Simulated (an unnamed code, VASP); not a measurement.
Given: the input of a run of VASP 6.6.1 on HgS.

The input POSCAR:

```
HgS
1.0
    0.0000000000      2.9258500000      2.9258500000
    2.9258500000      0.0000000000      2.9258500000
    2.9258500000      2.9258500000      0.0000000000
Hg S
1 1
Direct
    0.0000000000      0.0000000000      0.0000000000
    0.7500000000      0.7500000000      0.7500000000
```

The input INCAR.step1:

```
SYSTEM = HgS
PREC = Accurate ; ENCUT = 520
EDIFF = 1E-5 ; ISMEAR = -1
SIGMA = 0.05 ; LREAL = .FALSE.
LASPH = .TRUE. ; NELM = 60
ALGO = Normal ; ISIF = 2
LWAVE = .TRUE. ; LCHARG = .FALSE.
LNONCOLLINEAR = .TRUE. ; MAGMOM = 0 0 0 0 0 0
LORBIT = 11 ; LSORBIT = .TRUE.
GGA_COMPAT = .FALSE. ; GGA = PE
```

File INCAR.step2:

```
SYSTEM = HgS
PREC = Accurate ; ENCUT = 520
EDIFF = 1E-7 ; ISMEAR = -1
SIGMA = 0.05 ; LREAL = .FALSE.
LASPH = .TRUE. ; NELM = 60
ALGO = Normal ; ISIF = 2
LWAVE = .FALSE. ; LCHARG = .FALSE.
LNONCOLLINEAR = .TRUE. ; MAGMOM = 0 0 0 0 0 0
LORBIT = 11 ; LSORBIT = .TRUE.
GGA_COMPAT = .FALSE. ; GGA = PE
LHFCALC = .TRUE. ; AEXX = 0.25
PRECFOCK = Fast ; HFRCUT = -1
ISTART = 1
```

Contents of KPOINTS:

```
Automatic mesh
0
G
  4 4 4
  0 0 0
```

Potentials or basis: VASP PAW PBE potentials, release 64 (Hg, S).

Command:

```console
$ cat potpaw_PBE.64/Hg/POTCAR potpaw_PBE.64/S/POTCAR > POTCAR
$ cp INCAR.step1 INCAR
$ mpirun -np 1 vasp_ncl > vasp.out
$ cp INCAR.step2 INCAR
$ mpirun -np 1 vasp_ncl > vasp.out
```

**Question.** Translate it to the unnamed code. Potentials there: unnamed-code PAW.

**Answer.** As run (the cutoff follows the program's own potentials):

The input input.yaml:

```yaml
crystal:
  lattice:
    - [0.0, 2.92585, 2.92585]
    - [2.92585, 0.0, 2.92585]
    - [2.92585, 2.92585, 0.0]
  atoms:
    - { symbol: Hg, position: [0.0, 0.0, 0.0] }
    - { symbol: S, position: [0.75, 0.75, 0.75] }
hamiltonian:
  xc: pbe0
  pseudopotentials: { kind: paw_fr }
magnetization:
  noncollinear: true
  spin_orbit: true
kpoints:
  mp_grid: { grid: [4, 4, 4] }
scf:
  occupations: { method: fermi_dirac, width: 0.05 }
output:
  forces: true
  stress: true
  eigenvalues: true
```

Potentials or basis: unnamed-code PAW.

Run with:

```console
$ dft run input.yaml --threads 2 --pin off --max-ram 5632MiB --backend cpu --events-out ev --progress --plain --runs-dir out
```

Both were run:

|  | VASP | unnamed code | unnamed code less VASP |
| --- | --- | --- | --- |
| gap on the k mesh at the Fermi level (eV) | 1.08 | 1.07 | -0.004 |
| least direct gap on the mesh (eV) | 1.08 | 1.07 | -0.004 |
| pressure (GPa) | 2.2 | 1.7 | -0.48 |

The functional is the same, so the differences come from potentials, cutoffs and numerics. The two sets of potentials don't hold the same shells in valence.

Caveats: the k mesh is coarse (spacing up to 0.46 Å⁻¹), so the values aren't converged, least of all with exact exchange; the PAW data sets were made with another functional, which shifts forces and pressure a little (VASP); the PAW data sets come from PBE, with cores solved anew for the run's functional, which leaves a small shift of forces and pressure (unnamed code); the thresholds are loose for stress (unnamed code).

Time and hardware:

- unnamed code: 115 s of wall time on 2 threads of an Intel Xeon at 2.5 GHz (Skylake/Cascade Lake), started by `dft run input.yaml --threads 2 --pin off --max-ram 5632MiB --backend cpu --events-out ev --progress --plain --runs-dir out`.

Each run was timed once on a shared host, so it is rough. A run may also have computed things that aren't shown. The unnamed code was a development build.
